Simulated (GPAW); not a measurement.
TiAg:

```
Ag Ti
1.0
     2.90381    0.00000    0.00000
     0.00000    2.90381    0.00000
     0.00000    0.00000    8.13270
Ag Ti
2 2
Direct
  0.50000 0.00000 0.62675
  0.00000 0.50000 0.37325
  0.50000 0.00000 0.11651
  0.00000 0.50000 0.88349
```

The cell comes from a database or a generator and needn't be the stable form of this composition.

- Program: GPAW 26.7.0
- Task: relaxation of cell and atoms
- Functional: PBEsol
- Dispersion: D4
- Potentials or basis: PAW data sets generated in the run's folder for this functional
- Cutoff: 600 eV
- Basis: pw
- k mesh: 6 × 6 × 3
- Occupations: fermi-dirac, width 0.05 eV
- Spin: no spin polarisation

At the start: pressure -5.4 GPa; volume 17.14 Å³/atom.

Problem. Where does the relaxation end?

Solution. Over 6 steps the energy falls by 12.8 meV/atom and the volume is 16.34 Å³/atom (-4.7 %); space group P4/nmm (No. 129, to 0.05 Å).

Step by step:
| step | energy change (eV) | largest force (eV/Å) | pressure (GPa) | volume (Å³) |
| --- | --- | --- | --- | --- |
| 1 | 0.0000 | 0.1147 | -5.45 | 68.58 |
| 2 | -0.0131 | 0.1090 | -4.81 | 68.15 |
| 3 | -0.0496 | 0.0415 | 0.47 | 65.14 |
| 4 | -0.0507 | 0.0348 | 0.02 | 65.37 |
| 5 | -0.0508 | 0.0308 | -0.01 | 65.38 |
| 6 | -0.0511 | 0.0081 | -0.02 | 65.37 |

Final structure:
```
Ag Ti
1.0
     2.85700    0.00000    0.00000
     0.00000    2.85700    0.00000
     0.00000    0.00000    8.00917
Ag Ti
2 2
Direct
  0.50000 0.00000 0.62617
  0.00000 0.50000 0.37383
  0.50000 0.00000 0.11861
  0.00000 0.50000 0.88139
```

Caveat: the k mesh is coarse (spacing up to 0.36 Å⁻¹), so the values aren't converged; the real-space grid changes only in steps as the cell moves; pairwise dispersion overbinds metals, which lowers pressure and volume.

The PBEsol+D4 cell relaxation behind this (4 atoms in its input) took 5.2 min on one thread of Arm Neoverse V1. The host was shared with other jobs.
